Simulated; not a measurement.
Crystal: Mn.

```
CELL_PARAMETERS angstrom
2.48365 0.00000 0.00000
-1.24182 2.15090 0.00000
0.00000 0.00000 4.02620
ATOMIC_POSITIONS crystal
Mn 0.33333 0.66667 0.25000
Mn 0.66667 0.33333 0.75000
```

This isn't the form of Mn at room conditions, which is a 58-atom cubic cell.

Base run:

* Program: an electronic-structure code
* Functional: PBE
* Potentials or basis: all-electron LAPW, scalar-relativistic
* Cutoff: 307 eV (chosen from the basis error)
* Basis error allowed: 0.001 eV/atom
* k mesh: 12 × 12 × 7
* Occupations: fermi-dirac, width 0.05 eV
* Spin: collinear spin, ferromagnetic start
* Starting moments: [3.0, 3.0] μB
* Fixed moment: 6 μB

Its results: pressure 58.6 GPa; site moments Mn +2.93 μB.

Question: The run is repeated on the same cell with these changes: fixed moment from 6 μB to 2 μB; moments at the start from [3.0, 3.0] to [1.0, 1.0]. What comes out?

Answer: Pressure 5.9 GPa; site moments Mn +0.98 μB.

Caveats: the total moment is fixed, so each spin has its own Fermi level; the pressure on the cell as given is tens of GPa (some runs).

Cost: two timed runs behind this (PBE single point; inputs of 2 atoms) took 16 s of wall time each, on 2 threads of Arm Neoverse V1. The hosts were shared, so the times are rough. The program was a development build.
